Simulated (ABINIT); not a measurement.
Crystal: In2Au.

```xyz
3
Lattice="0.0000 3.2510 3.2510 3.2510 0.0000 3.2510 3.2510 3.2510 0.0000" Properties=species:S:1:pos:R:3 pbc="T T T"
Au    0.0000    0.0000    0.0000
In    4.8765    4.8765    4.8765
In    1.6255    1.6255    1.6255
```

Base run:

| Item | Value |
| --- | --- |
| Program | ABINIT 10.8.3 (patched build) |
| Functional | LDA |
| Potentials or basis | JTH PAW LDA v2.0 |
| Cutoff | 680 eV |
| k mesh | 6 × 6 × 6 |
| Occupations | fermi-dirac, width 0.05 eV |
| Spin | no spin polarisation |

Its results: band gap on the k mesh none (metal or under the smearing width); pressure -1.1 GPa.

Problem. The run is repeated on the same cell with these changes: k mesh from 6 × 6 × 6 to 3 × 3 × 3. What comes out?

Solution. Band gap on the k mesh none (metal or under the smearing width); pressure -2.3 GPa.

Caveats: some runs use coarse meshes.

Timing: of two timed runs behind this (LDA single point; inputs of 3 atoms), the shorter took 28 s of wall time and the longer 70 s, on one thread of Arm Neoverse N1 or Arm Neoverse V1. Launch command: `abinit run.abi > log 2>&1`. The hosts were shared, so the times are rough.
